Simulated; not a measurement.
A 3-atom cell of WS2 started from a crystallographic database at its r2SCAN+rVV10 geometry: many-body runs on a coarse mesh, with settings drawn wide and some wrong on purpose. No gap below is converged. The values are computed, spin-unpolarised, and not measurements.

The first input:
```yaml
crystal:
  lattice:
    - [1.585886712, 0.9156121201, 6.2374761008]
    - [-1.585886712, 0.9156121201, 6.2374761008]
    - [0.0, -1.8312242401, 6.2374761008]
  atoms:
    - { symbol: W, position: [0.0006662241, 0.0006662241, 0.0006662241] }
    - { symbol: S, position: [0.2505579551, 0.2505579551, 0.2505579551] }
    - { symbol: S, position: [0.4174758208, 0.4174758208, 0.4174758208] }
kpoints:
  mp_grid: { grid: [4, 4, 4] }
hamiltonian:
  xc: pbe
scf:
  occupations: { method: fixed }
gw:
  n_empty_bands: 100000
  ecut_chi: 80
  qp_bands: [v1, c1]
  qp_kpoints: band_edges
  screening: { model: contour_deformation }
```

Task: How does it end?

Result: The input is refused before any iteration.
```
Error: inconsistent input (gw.n_empty_bands, basis.ecutwfc): the count of 100013 bands up to the last of gw.n_empty_bands exceeds the smallest per-k basis n_pw = 1041 of the GW NSCF pass (the SCF k-mesh) (at k = [0.000000, 0.000000, 0.000000] in reciprocal lattice vectors) — raise basis.ecutwfc, or ask for fewer bands where the run can do with them
```

Task: And with these blocks in place of the first input's?
```yaml
gw:
  n_empty_bands: 90
  ecut_chi: 60
  qp_bands: [v1, c1]
  qp_kpoints: band_edges
  screening: { model: contour_deformation }
```

Result: It runs. The PBE gap over the mesh, 1.40 eV, becomes 1.79 eV, with 103 bands summed and 49 plane waves in the screening.
```
--- G₀W₀: contour deformation, 7 samples at zero and on the imaginary axis and 1 off it, 64 q-points, 90 empty bands' worth ---
    ik  band        ε_KS         Σx   Σc(E_QP)       V_xc       Z   E_QP_lin       E_QP  E_QP is
     1    13      9.8220   -19.0101     1.5291   -17.4166  0.7559     9.7575     9.7577  root
     1    14     12.8041   -13.1583    -3.7100   -17.3382  0.7710    13.2770    13.2741  root
     3    13      9.9408   -19.1563     1.5313   -17.5774  0.7582     9.8932     9.8932  root
     3    14     12.9575   -13.3843    -3.7734   -17.6538  0.7690    13.4570    13.4536  root
     4    13     10.1467   -19.1842     1.2553   -17.8954  0.7621    10.1132    10.1132  root
     4    14     13.1657   -14.4502    -3.7687   -18.7471  0.7649    13.6980    13.6938  root
     5    13     10.1688   -19.1900     1.2512   -17.9087  0.7624    10.1387    10.1387  root
     5    14     12.8983   -14.0138    -3.6683   -18.1675  0.7690    13.3868    13.3837  root
     7    13     11.0789   -19.2001     1.0584   -18.1709  0.7649    11.1081    11.1081  root
     7    14     13.6427   -13.6096    -4.0092   -18.2918  0.7654    14.3230    14.3157  root
    10    13      9.9507   -19.0905     1.4755   -17.5692  0.7574     9.9048     9.9049  root
    10    14     13.2425   -14.4593    -3.8568   -18.9223  0.7608    13.8546    13.8488  root
    12    13     11.4008   -19.5590     0.8445   -18.7963  0.7649    11.4826    11.4827  root
    12    14     13.6877   -13.6084    -4.0166   -18.2981  0.7645    14.3683    14.3607  root
```
The points are ik 1 = (0, 0, 1/4), ik 3 = (0, 1/4, 1/4), ik 4 = (0, 1/4, -1/2), ik 5 = (0, 1/4, -1/4), ik 7 = (1/4, 1/4, 1/4), ik 10 = (1/4, -1/2, -1/2), ik 12 = (-1/2, -1/2, -1/2); band 13 is the last filled one.

Task: And with these blocks in place of the first input's?
```yaml
gw:
  n_empty_bands: 60
  ecut_chi: 80
  qp_bands: [v1, c1]
  qp_kpoints: band_edges
  screening: { model: contour_deformation }
  static_remainder: true
```

Result: The program doesn't start.
```
Error: gw.static_remainder: true with hamiltonian.pseudopotentials.kind: paw|paw_fr|all_electron — the remainder's closure is formed of plane waves alone, without the terms of the atoms; leave out gw.static_remainder, or use kind: nc
```

Task: And with these blocks in place of the first input's?
```yaml
hamiltonian:
  xc: lda
gw:
  n_empty_bands: 60
  ecut_chi: 80
  qp_bands: [v1, c1]
  qp_kpoints: band_edges
  screening: { model: contour_deformation }
  q_mesh: [1, 1, 1]
```

Result: It runs. The LDA gap over the mesh, 1.33 eV, becomes 1.78 eV, with 73 bands summed and 87 plane waves in the screening. A single q point can't stand for the zone.
```
--- G₀W₀: contour deformation, 7 samples at zero and on the imaginary axis and 1 off it, 1 q-point, 60 empty bands' worth ---
    ik  band        ε_KS         Σx   Σc(E_QP)       V_xc       Z   E_QP_lin       E_QP  E_QP is
     1    13      9.5333   -21.9368     4.2964   -17.7091  0.7272     9.6020     9.6021  root
     1    14     12.4615   -12.0097    -5.0406   -17.6072  0.7389    13.0246    13.0185  root
     3    13      9.6620   -22.0660     4.2786   -17.8698  0.7277     9.7443     9.7445  root
     3    14     12.6210   -12.2459    -5.0838   -17.9316  0.7382    13.2301    13.2228  root
     4    13      9.8574   -22.5812     4.4465   -18.2271  0.7235     9.9496     9.9499  root
     4    14     12.8435   -12.4545    -5.7405   -18.9916  0.7333    13.6539    13.6399  root
     5    13      9.8807   -22.5417     4.4153   -18.2337  0.7239     9.9878     9.9880  root
     5    14     12.5644   -12.1136    -5.5981   -18.4177  0.7355    13.2809    13.2703  root
     7    13     10.8056   -22.2293     3.8821   -18.4398  0.7355    10.8981    10.8983  root
     7    14     13.3535   -12.2412    -5.4405   -18.5489  0.7255    14.2374    14.2207  root
    10    13      9.6681   -21.9959     4.2256   -17.8841  0.7280     9.7817     9.7820  root
    10    14     12.9473   -13.5212    -4.9699   -19.1983  0.7262    13.6647    13.6544  root
    12    13     11.1295   -22.8834     3.9033   -19.0877  0.7340    11.2368    11.2371  root
    12    14     13.4001   -12.2744    -5.4298   -18.5601  0.7250    14.2722    14.2559  root
```
The points are ik 1 = (0, 0, 1/4), ik 3 = (0, 1/4, 1/4), ik 4 = (0, 1/4, -1/2), ik 5 = (0, 1/4, -1/4), ik 7 = (1/4, 1/4, 1/4), ik 10 = (1/4, -1/2, -1/2), ik 12 = (-1/2, -1/2, -1/2); band 13 is the last filled one.

No spin-orbit coupling is included; it can move band edges with weight on the heavy atoms by tenths of an eV.
